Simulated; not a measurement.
# Hg3Se2Cl2: a short molecular-dynamics run

Aim: set Hg3Se2Cl2 (a database structure, 14 atoms, not relaxed) in motion for 40 steps of 3 fs under a Langevin thermostat at 100 K, and see how temperature, energy and positions respond.

Program: an electronic-structure code. Level of theory: DFT PBE, plane waves, PAW, scalar-relativistic, no spin polarisation. These are calculated values, not measurements.

**1. The structure to begin with**

The cell holds 14 atoms (Cl4Hg6Se4): a = 7.925 Å, b = 7.925 Å, c = 7.925 Å, α = 109.47°, β = 109.47°, γ = 109.47°.

Coordinates:

```cif
data_structure
_symmetry_space_group_name_H-M 'P 1'
_symmetry_Int_Tables_number 1
_cell_length_a 7.9250
_cell_length_b 7.9250
_cell_length_c 7.9250
_cell_angle_alpha 109.471
_cell_angle_beta 109.471
_cell_angle_gamma 109.471
_cell_volume 383.16
loop_
_atom_site_label
_atom_site_type_symbol
_atom_site_fract_x
_atom_site_fract_y
_atom_site_fract_z
_atom_site_occupancy
Se1 Se 0.54800 0.54800 0.54800 1
Se2 Se 0.50000 0.00000 0.95200 1
Se3 Se 0.95200 0.50000 0.00000 1
Se4 Se 0.00000 0.95200 0.50000 1
Cl1 Cl 0.02800 0.02800 0.02800 1
Cl2 Cl 0.50000 0.00000 0.47200 1
Cl3 Cl 0.47200 0.50000 0.00000 1
Cl4 Cl 0.00000 0.47200 0.50000 1
Hg1 Hg 0.25000 0.55500 0.30500 1
Hg2 Hg 0.75000 0.94500 0.19500 1
Hg3 Hg 0.30500 0.25000 0.55500 1
Hg4 Hg 0.19500 0.75000 0.94500 1
Hg5 Hg 0.55500 0.30500 0.25000 1
Hg6 Hg 0.94500 0.19500 0.75000 1
```

**2. Dynamics**

Contents of input.yaml:

```yaml
crystal:
  lattice:
    - [-4.575499, 4.575499, 4.575499]
    - [4.575499, -4.575499, 4.575499]
    - [4.575499, 4.575499, -4.575499]
  atoms:
    - { symbol: Se, position: [0.548, 0.548, 0.548] }
    - { symbol: Se, position: [0.5, 0.0, 0.952] }
    - { symbol: Se, position: [0.952, 0.5, 0.0] }
    - { symbol: Se, position: [0.0, 0.952, 0.5] }
    - { symbol: Cl, position: [0.028, 0.028, 0.028] }
    - { symbol: Cl, position: [0.5, 0.0, 0.472] }
    - { symbol: Cl, position: [0.472, 0.5, 0.0] }
    - { symbol: Cl, position: [0.0, 0.472, 0.5] }
    - { symbol: Hg, position: [0.25, 0.555, 0.305] }
    - { symbol: Hg, position: [0.75, 0.945, 0.195] }
    - { symbol: Hg, position: [0.305, 0.25, 0.555] }
    - { symbol: Hg, position: [0.195, 0.75, 0.945] }
    - { symbol: Hg, position: [0.555, 0.305, 0.25] }
    - { symbol: Hg, position: [0.945, 0.195, 0.75] }
kpoints:
  mp_grid: { grid: [3, 3, 3] }
magnetization:
  spin_polarized: false
scf:
  occupations: { method: fermi_dirac, width: 0.1 }
hamiltonian:
  pseudopotentials: { kind: paw }
  xc: pbe
basis:
  ecutwfc: 420
md:
  timestep: 3.0
  n_steps: 40
  ensemble: nvt_langevin
  temperature: 100.0
  initial_velocities: maxwell_boltzmann
  seed: 941950
```

The run is started by

```bash
$ dft run input.yaml --threads 2 --pin off --max-ram 2560MiB --backend cpu --events-out ev --progress --plain --runs-dir out
```

The log of the run:

```text
Warning: md: disabling space-group detection — thermal motion breaks the input geometry's symmetry, so no spatial operation reduces the k-mesh or symmetrises the density; time reversal is kept, so that k and −k are solved as one point where they differ and the mesh holds both, and exact exchange and, on two spinor components, a DFT+U term hold to it where the run has them: on two components no moment then forms, and a state that bears one, which a typed moment (crystal.atoms[].spin; refused beside efield: under a hybrid functional) reaches, can lie lower, under hf by electronvolts; crystal.symmetry.detect: false (a key that needs symmetry detection or time reversal refuses this as the deck is read) with time_reversal: false beside it drops time reversal too
Warning: RAYON_NUM_THREADS=2 ignored (pool sized by the plan → 2); use --threads N
Engine: dft, aarch64-unknown-linux-gnu
Pseudopotentials: kind: paw
Pseudopotential: Se, paw, valence charge 16, recommended cutoff 420 eV (normal), Se.paw
Pseudopotential: Cl, paw, valence charge 7, recommended cutoff 420 eV (normal), Cl.paw
Pseudopotential: Hg, paw, valence charge 20, recommended cutoff 420 eV (normal), Hg.paw
Functional definition: PBE
  parameter kappa = 0.804
  parameter beta = 0.06672455060314922
  exchange = pbe_x(kappa = kappa, mu = beta*pi^2/3)
  correlation = pbe_c(beta = beta)
Crystal: 14 atoms, lattice volume = 383.156 Å³
Basis set: ecut = 420 eV, 7419 PW (Γ), exchange–correlation on 108×108×108 points (8 copies of the dense FFT grid, shifted against one another)
Bands: 128, of which v1, the nominal top of the filled ones, is band 106 counted from 1 (105 counted from 0)
Symmetry: 1 space group operations
k-points: 14 of 27 (time reversal used)
Non-local potential: Se, projectors of the file, l = 0: 2, l = 1: 2, l = 2: 3, l = 3: 1
Non-local potential: Cl, projectors of the file, l = 0: 2, l = 1: 2, l = 2: 2
Non-local potential: Hg, projectors of the file, l = 0: 3, l = 1: 2, l = 2: 2, l = 3: 1
PAW form: soft (Blöchl's): semilocal exchange-correlation on the pseudo side does not see the compensation charge
PAW one-centre angular grid: Se, 590 points (default); XC on 64 Gauss nodes
PAW one-centre angular grid: Cl, 110 points (default); XC on 64 Gauss nodes
PAW one-centre angular grid: Hg, 590 points (default); XC on 64 Gauss nodes
Initial density: superposition of atomic densities (neutral atoms: chi_scale 0, normalization atom), corrected by the library's trained network
Initial wavefunctions: pseudopotential atomic-orbital guess
Functional: x = pbe(κ = 0.804, μ = 0.2195149727645171), c = pbe(β = 0.06672455060314922)
SCF iter   1: F=—  HF=-109081.107142 eV  |F-HF|=—  |Δ(HF+E_count)|=         —  Δρ=7.41e-4  dr2=1.16e-3  ethr=1.77e-3  ⟨swp⟩=5.1  Hψ=6062  notcnv=0  defer=64
preconditioner: auto → Resta (q_TF=auto, 2.472 Å⁻¹)  ε∞=4.7  [insulator: Δε(μ)=1.946 eV  Ē_g=10.924 eV  σ=0.100 eV  W_gap=1.00  n_scr=86 (ndim 8)  ℏωp=21.1 eV  f_vac=0.132  D(μ)=0.00/eV (n_scr^D=0)  ε∞_Penn≈4.7]
SCF iter   2: F=—  HF=-109081.119330 eV  |F-HF|=—  |Δ(HF+E_count)|=   1.22e-2  Δρ=4.69e-4  dr2=5.85e-4  ethr=5.49e-7  ⟨swp⟩=3.0  Hψ=4227  notcnv=0  defer=66
SCF iter   3: F=—  HF=-109081.119823 eV  |F-HF|=—  |Δ(HF+E_count)|=   4.93e-4  Δρ=2.18e-4  dr2=9.88e-5  ethr=2.76e-7  ⟨swp⟩=2.0  Hψ=2415  notcnv=0  defer=66
SCF iter   4: F=—  HF=-109081.120056 eV  |F-HF|=—  |Δ(HF+E_count)|=   2.32e-4  Δρ=3.68e-5  dr2=6.66e-6  ethr=4.66e-8  ⟨swp⟩=2.0  Hψ=2524  notcnv=0  defer=66
SCF iter   5: F=—  HF=-109081.119933 eV  |F-HF|=—  |Δ(HF+E_count)|=   1.23e-4  Δρ=2.09e-5  dr2=2.56e-6  ethr=3.14e-9  ⟨swp⟩=2.0  Hψ=2804  notcnv=0  defer=66
SCF iter   6: F=—  HF=-109081.119933 eV  |F-HF|=—  |Δ(HF+E_count)|=   3.41e-7  Δρ=1.20e-5  dr2=7.45e-7  ethr=1.21e-9  ⟨swp⟩=2.0  Hψ=2803  notcnv=0  defer=66
SCF iter   7: F=—  HF=-109081.119933 eV  |F-HF|=—  |Δ(HF+E_count)|=   1.11e-7  Δρ=4.60e-6  dr2=1.03e-7  ethr=3.52e-10  ⟨swp⟩=2.2  Hψ=2438  notcnv=0  defer=66
SCF iter   8: F=-109081.119933 eV  HF=-109081.119933 eV  |F-HF|=6.66e-9  |Δ(HF+E_count)|=   1.04e-8  Δρ=1.47e-6  dr2=1.27e-8  ethr=6.60e-12  ⟨swp⟩=3.0  Hψ=5848  notcnv=0
SCF 1 converged in 8 iterations: F = -109081.119933 eV  dr2 = 1.27e-8
md step     0: t =     0.00 fs  T =    92.9 K  F+E_penalty+E_count = -109081.11993336 eV  E_kin = 0.168038 eV  (8 SCF iters)
[... from here on, the SCF cycles and remarks between the steps are left out, and one step in 2 is shown ...]
md step     1: t =     3.00 fs  T =   101.3 K  F+E_penalty+E_count = -109081.11903506 eV  E_kin = 0.183393 eV  (7 SCF iters)
md step     3: t =     9.00 fs  T =    94.0 K  F+E_penalty+E_count = -109081.11288028 eV  E_kin = 0.170101 eV  (7 SCF iters)
md step     5: t =    15.00 fs  T =    90.7 K  F+E_penalty+E_count = -109081.10356548 eV  E_kin = 0.164174 eV  (4 SCF iters)
md step     7: t =    21.00 fs  T =    91.0 K  F+E_penalty+E_count = -109081.09249765 eV  E_kin = 0.164752 eV  (5 SCF iters)
md step     9: t =    27.00 fs  T =    92.5 K  F+E_penalty+E_count = -109081.08007237 eV  E_kin = 0.167357 eV  (5 SCF iters)
md step    11: t =    33.00 fs  T =    88.2 K  F+E_penalty+E_count = -109081.06701556 eV  E_kin = 0.159661 eV  (5 SCF iters)
md step    13: t =    39.00 fs  T =    72.0 K  F+E_penalty+E_count = -109081.05129788 eV  E_kin = 0.130348 eV  (5 SCF iters)
md step    15: t =    45.00 fs  T =    72.0 K  F+E_penalty+E_count = -109081.03606781 eV  E_kin = 0.130265 eV  (4 SCF iters)
md step    17: t =    51.00 fs  T =    55.0 K  F+E_penalty+E_count = -109081.02271233 eV  E_kin = 0.099611 eV  (4 SCF iters)
md step    19: t =    57.00 fs  T =    57.3 K  F+E_penalty+E_count = -109081.01608870 eV  E_kin = 0.103701 eV  (5 SCF iters)
md step    21: t =    63.00 fs  T =    70.1 K  F+E_penalty+E_count = -109081.01453751 eV  E_kin = 0.126807 eV  (5 SCF iters)
md step    23: t =    69.00 fs  T =    82.2 K  F+E_penalty+E_count = -109081.01517741 eV  E_kin = 0.148843 eV  (5 SCF iters)
md step    25: t =    75.00 fs  T =    71.0 K  F+E_penalty+E_count = -109081.01547664 eV  E_kin = 0.128537 eV  (4 SCF iters)
md step    27: t =    81.00 fs  T =    66.6 K  F+E_penalty+E_count = -109081.01307217 eV  E_kin = 0.120435 eV  (5 SCF iters)
md step    29: t =    87.00 fs  T =    68.2 K  F+E_penalty+E_count = -109081.01068891 eV  E_kin = 0.123390 eV  (4 SCF iters)
md step    31: t =    93.00 fs  T =    74.1 K  F+E_penalty+E_count = -109081.00942071 eV  E_kin = 0.134017 eV  (5 SCF iters)
md step    33: t =    99.00 fs  T =    60.6 K  F+E_penalty+E_count = -109081.01063304 eV  E_kin = 0.109639 eV  (5 SCF iters)
md step    35: t =   105.00 fs  T =    45.0 K  F+E_penalty+E_count = -109081.01564397 eV  E_kin = 0.081512 eV  (5 SCF iters)
md step    37: t =   111.00 fs  T =    60.8 K  F+E_penalty+E_count = -109081.02400112 eV  E_kin = 0.110096 eV  (4 SCF iters)
md step    39: t =   117.00 fs  T =    66.4 K  F+E_penalty+E_count = -109081.03618537 eV  E_kin = 0.120093 eV  (4 SCF iters)
md step    40: t =   120.00 fs  T =    68.6 K  F+E_penalty+E_count = -109081.04253850 eV  E_kin = 0.124068 eV  (7 SCF iters)
SCF converged after 7 iterations
Free energy (F): -109081.042539 eV
Harris-Foulkes:  -109081.042539 eV  (|F-HF|=1.08e-9)
Internal energy: -109081.042437 eV  (E = F + TS)
E sigma→0 (E₀):  -109081.042488 eV
Entropy (-TS):   -0.000101 eV (-0.007 meV/atom)
Fermi energy:    7.519359 eV
--- Per-component energies (eV) ---
  E_band       = -4695.563654
  E_kinetic    = 4731.609065
  E_local      = -32438.715541  (includes V_loc(G=0)·N_el)
  E_nonlocal   = -1825.930300
  E_hartree    = 14522.906041
  E_xc         = -2161.802150
  E_vxc        = -2446.141072  (∫ρ·V_xc dr)
  E_paw        = -69951.111352  (= ΣΔE_a)
  E_vpaw       = -1762.201658  (= ΣTr[D̂ρ^β])
  E_aug_tail   = 0.003590  (compensation charges beyond the density's cutoff)
  E_ewald      = -21958.001791
  E_smearing   = -0.000101  (= −TS)
  E_closure    = 0.000000  (closes the sum)
  Σ components = -109081.042539   (vs F -109081.042539, Δ=0.00e0)
--- Forces (eV/Å), atoms counted from 1 ---
  atom   1  Se    -0.14479215    -0.14550231     0.14229880
  atom   2  Se    -0.28135656     0.29100428    -0.02074590
  atom   3  Se     0.00570745     0.17502366     0.40885459
  atom   4  Se    -0.11957207    -0.05217390     0.07702133
  atom   5  Cl    -0.08223260     0.09495902    -0.00310059
  atom   6  Cl    -0.05077922     0.03204672    -0.19767105
  atom   7  Cl    -0.08250292     0.02016555    -0.00879129
  atom   8  Cl     0.06001011    -0.01758758    -0.06260352
  atom   9  Hg     0.12911252    -0.21239534     0.02135846
  atom  10  Hg     0.10453924    -0.20613504     0.06303050
  atom  11  Hg    -0.17568341     0.04075218     0.07744810
  atom  12  Hg     0.10575058    -0.06489761    -0.33345310
  atom  13  Hg     0.40436813     0.21067653    -0.06328206
  atom  14  Hg     0.12741784    -0.16593817    -0.10035430
  max |Σ_I F_I| component: 1.31e-5 eV/Å
--- MD trajectory: 40 steps, t = 0.0 → 120.0 fs ---
  final state: T = 68.6 K   F+E_penalty+E_count = -109081.04253850 eV   E_kin = 0.124068 eV
```

Run time: 22 min. Hardware: 2 threads of Arm Neoverse V1, shared host; peak memory 1.4 GiB.

**3. Frames and traces**

One step in 3; energies are changes from step 0; msd is the mean square displacement from the start, the centre of mass held:

```tsv
time (fs)	T (K)	potential energy change (meV/atom)	msd Cl (Å²)	msd Hg (Å²)	msd Se (Å²)
0.0	93	0.0	0.000	0.000	0.000
9.0	94	0.5	0.001	0.000	0.000
18.0	94	1.5	0.002	0.000	0.001
27.0	92	2.8	0.005	0.001	0.001
36.0	85	4.4	0.009	0.001	0.002
45.0	72	6.0	0.014	0.002	0.003
54.0	56	7.2	0.019	0.002	0.004
63.0	70	7.5	0.022	0.003	0.004
72.0	75	7.5	0.023	0.003	0.004
81.0	67	7.6	0.023	0.004	0.004
90.0	73	7.9	0.021	0.005	0.004
99.0	61	7.8	0.018	0.005	0.005
108.0	53	7.2	0.016	0.006	0.006
117.0	66	6.0	0.014	0.006	0.006
120.0	69	5.5	0.014	0.006	0.006
```

time (fs), T (K) and a bar:
```
      0.0         93 #########################
      6.0        102 ##############################
      9.0         94 ##########################
     15.0         91 ########################
     21.0         91 ########################
     27.0         92 #########################
     30.0         90 #######################
     36.0         85 #####################
     42.0         70 #############
     48.0         69 #############
     51.0         55 #####
     57.0         57 ######
     63.0         70 #############
     69.0         82 ####################
     72.0         75 ################
     78.0         70 #############
     84.0         69 ############
     90.0         73 ###############
     93.0         74 ###############
     99.0         61 ########
    105.0         45 
    111.0         61 ########
    114.0         59 #######
    120.0         69 ############
```

Pair distribution over the second half of the run:

```tsv
r (Å)	g Se–Hg	g Cl–Hg
0.68	0.00	0.00
0.84	0.00	0.00
1.00	0.00	0.00
1.16	0.00	0.00
1.32	0.00	0.00
1.48	0.00	0.00
1.64	0.00	0.00
1.80	0.00	0.00
1.96	0.00	0.00
2.12	0.00	0.00
2.28	0.00	0.00
2.44	3.99	0.00
2.60	10.59	0.00
2.76	0.00	2.11
2.92	0.00	6.67
3.08	0.00	2.13
```

First peaks of g(r) (not always the tallest), and, where a minimum follows, the mean number of second-named atoms round a first-named one up to the next minimum:

```tsv
pair	peak (Å)	height	minimum (Å)	neighbours
Se–Hg	2.52	11.3	2.76	3.0
```

**4. Snapshots as a file**

Positions (Å) and forces (eV/Å):

```xyz
14
Lattice="-4.575 4.575 4.575 4.575 -4.575 4.575 4.575 4.575 -4.575" Properties=species:S:1:pos:R:3:forces:R:3 pbc="T T T" time_fs=18.0 T=94 dE=0.0217
Se    2.491    2.515    2.521    0.282    0.001   -0.112
Se    2.055    6.625   -2.093    0.044    0.009    0.333
Se   -2.048    2.070    6.655   -0.086   -0.151   -0.168
Se    6.617   -2.052    2.062    0.114    0.014   -0.202
Cl    0.178    0.137    0.093   -0.076   -0.053    0.063
Cl   -0.107    4.424    0.173   -0.021    0.083   -0.044
Cl    0.161   -0.136    4.444   -0.073    0.005    0.020
Cl    4.461    0.129   -0.098   -0.036   -0.044   -0.035
Hg    2.790   -0.006    2.296    0.104    0.194    0.042
Hg    1.780    0.002    6.871   -0.051   -0.044   -0.019
Hg    2.307    2.796   -0.023   -0.021    0.081    0.338
Hg    6.838    1.786   -0.001    0.072   -0.079   -0.121
Hg    0.004    2.276    2.786   -0.276    0.007    0.037
Hg   -0.004    6.878    1.790    0.022   -0.023   -0.131
14
Lattice="-4.575 4.575 4.575 4.575 -4.575 4.575 4.575 4.575 -4.575" Properties=species:S:1:pos:R:3:forces:R:3 pbc="T T T" time_fs=33.0 T=88 dE=0.0529
Se    2.497    2.518    2.526    0.205   -0.037   -0.242
Se    2.046    6.615   -2.099    0.112    0.039    0.356
Se   -2.030    2.070    6.657   -0.189   -0.108   -0.167
Se    6.602   -2.033    2.050    0.222   -0.102   -0.220
Cl    0.218    0.119    0.054   -0.137   -0.032    0.152
Cl   -0.091    4.427    0.217   -0.038    0.079   -0.075
Cl    0.187   -0.150    4.430   -0.094    0.007    0.035
Cl    4.481    0.129   -0.091   -0.081   -0.062   -0.065
Hg    2.791   -0.003    2.294    0.124    0.194    0.057
Hg    1.775    0.003    6.876   -0.014    0.006   -0.063
Hg    2.328    2.800   -0.044   -0.056    0.085    0.540
Hg    6.822    1.787   -0.005    0.119   -0.072   -0.134
Hg    0.000    2.260    2.782   -0.232    0.048   -0.004
Hg   -0.007    6.885    1.791    0.060   -0.044   -0.171
14
Lattice="-4.575 4.575 4.575 4.575 -4.575 4.575 4.575 4.575 -4.575" Properties=species:S:1:pos:R:3:forces:R:3 pbc="T T T" time_fs=51.0 T=55 dE=0.0972
Se    2.510    2.520    2.521    0.034   -0.031   -0.294
Se    2.042    6.598   -2.094    0.169    0.083    0.325
Se   -2.014    2.072    6.651   -0.246   -0.074   -0.043
Se    6.583   -2.019    2.037    0.357   -0.155   -0.181
Cl    0.259    0.077    0.014   -0.223    0.019    0.258
Cl   -0.084    4.444    0.260   -0.042    0.046   -0.105
Cl    0.235   -0.167    4.424   -0.141    0.009    0.030
Cl    4.497    0.145   -0.083   -0.113   -0.097   -0.105
Hg    2.785    0.002    2.294    0.151    0.148    0.055
Hg    1.774    0.004    6.882    0.038    0.012   -0.117
Hg    2.345    2.811   -0.063   -0.082    0.072    0.617
Hg    6.811    1.786   -0.002    0.160   -0.062   -0.224
Hg   -0.007    2.251    2.780   -0.080    0.096   -0.032
Hg   -0.004    6.897    1.783    0.019   -0.067   -0.186
14
Lattice="-4.575 4.575 4.575 4.575 -4.575 4.575 4.575 4.575 -4.575" Properties=species:S:1:pos:R:3:forces:R:3 pbc="T T T" time_fs=69.0 T=82 dE=0.1048
Se    2.521    2.529    2.498   -0.076    0.039   -0.094
Se    2.064    6.581   -2.081   -0.014    0.142    0.273
Se   -2.012    2.082    6.633   -0.256    0.005    0.186
Se    6.592   -2.010    2.039    0.273   -0.166   -0.150
Cl    0.277    0.054    0.011   -0.252    0.068    0.242
Cl   -0.084    4.452    0.294   -0.056    0.023   -0.147
Cl    0.256   -0.174    4.422   -0.126    0.018    0.049
Cl    4.483    0.156   -0.091   -0.078   -0.105   -0.114
Hg    2.788    0.022    2.297    0.161   -0.068    0.046
Hg    1.770    0.004    6.885    0.078   -0.022   -0.127
Hg    2.359    2.814   -0.060   -0.118    0.071    0.459
Hg    6.799    1.778    0.004    0.192   -0.042   -0.403
Hg   -0.011    2.250    2.786    0.185    0.145   -0.057
Hg   -0.005    6.917    1.765    0.087   -0.106   -0.163
14
Lattice="-4.575 4.575 4.575 4.575 -4.575 4.575 4.575 4.575 -4.575" Properties=species:S:1:pos:R:3:forces:R:3 pbc="T T T" time_fs=87.0 T=68 dE=0.1092
Se    2.534    2.554    2.468   -0.198   -0.019    0.178
Se    2.080    6.568   -2.073   -0.186    0.169    0.287
Se   -2.024    2.087    6.609   -0.248    0.091    0.429
Se    6.619   -2.011    2.035    0.042   -0.151   -0.093
Cl    0.261    0.052    0.018   -0.220    0.114    0.155
Cl   -0.102    4.440    0.298   -0.061    0.024   -0.175
Cl    0.256   -0.172    4.437   -0.087    0.040    0.031
Cl    4.442    0.160   -0.098    0.004   -0.097   -0.121
Hg    2.794    0.041    2.304    0.159   -0.195    0.042
Hg    1.764    0.000    6.880    0.099   -0.034   -0.089
Hg    2.369    2.812   -0.057   -0.157    0.071    0.209
Hg    6.794    1.770    0.014    0.193   -0.039   -0.648
Hg   -0.012    2.248    2.793    0.423    0.195   -0.073
Hg   -0.007    6.940    1.745    0.236   -0.170   -0.133
14
Lattice="-4.575 4.575 4.575 4.575 -4.575 4.575 4.575 4.575 -4.575" Properties=species:S:1:pos:R:3:forces:R:3 pbc="T T T" time_fs=102.0 T=58 dE=0.1069
Se    2.536    2.574    2.456   -0.231   -0.053    0.274
Se    2.094    6.556   -2.055   -0.348    0.203    0.154
Se   -2.037    2.096    6.598   -0.182    0.123    0.527
Se    6.640   -2.018    2.018   -0.100   -0.151    0.043
Cl    0.231    0.062    0.040   -0.157    0.142    0.047
Cl   -0.118    4.423    0.287   -0.055    0.029   -0.184
Cl    0.248   -0.159    4.452   -0.065    0.025    0.019
Cl    4.417    0.148   -0.099    0.058   -0.059   -0.111
Hg    2.803    0.057    2.315    0.147   -0.253    0.035
Hg    1.763   -0.006    6.876    0.101   -0.053   -0.028
Hg    2.377    2.812   -0.060   -0.187    0.061    0.031
Hg    6.796    1.763    0.016    0.166   -0.043   -0.616
Hg   -0.013    2.245    2.796    0.575    0.226   -0.075
Hg   -0.004    6.950    1.735    0.278   -0.197   -0.116
14
Lattice="-4.575 4.575 4.575 4.575 -4.575 4.575 4.575 4.575 -4.575" Properties=species:S:1:pos:R:3:forces:R:3 pbc="T T T" time_fs=120.0 T=69 dE=0.0774
Se    2.526    2.596    2.468   -0.145   -0.146    0.142
Se    2.088    6.548   -2.039   -0.281    0.291   -0.021
Se   -2.055    2.097    6.606    0.006    0.175    0.409
Se    6.653   -2.035    2.008   -0.120   -0.052    0.077
Cl    0.192    0.105    0.059   -0.082    0.095   -0.003
Cl   -0.128    4.408    0.277   -0.051    0.032   -0.198
Cl    0.247   -0.158    4.464   -0.083    0.020   -0.009
Cl    4.404    0.132   -0.106    0.060   -0.018   -0.063
Hg    2.819    0.067    2.325    0.129   -0.212    0.021
Hg    1.761   -0.006    6.862    0.105   -0.206    0.063
Hg    2.382    2.813   -0.064   -0.176    0.041    0.077
Hg    6.798    1.764    0.007    0.106   -0.065   -0.333
Hg   -0.006    2.240    2.790    0.404    0.211   -0.063
Hg    0.010    6.953    1.722    0.127   -0.166   -0.100
```

**5. What came out**

| quantity | value |
| --- | --- |
| length | 40 steps of 3 fs |
| temperature, first and last step | 93 and 69 K |
| temperature, second half | mean 66 K, from 45 to 82 K |
| potential energy, second half | +7 meV/atom from the start |
| mean square displacement, second half | Cl 0.020, Hg 0.005, Se 0.005 Å² |

**Reading.** Against a set 100 K the second half averages 66 K with a spread of 8 K (in equilibrium 14 atoms would scatter by about 22 K, over a far longer run); 7 meV/atom has gone into potential energy, and a thermostat that acts over some 100 fs has not made it up in 120 fs. No atom gets farther than 0.20 Å from its start, with the drift of the whole removed, against a typical distance of 2.5 Å between sites at the start. Averages from a run of 120 fs with 14 atoms are rough.
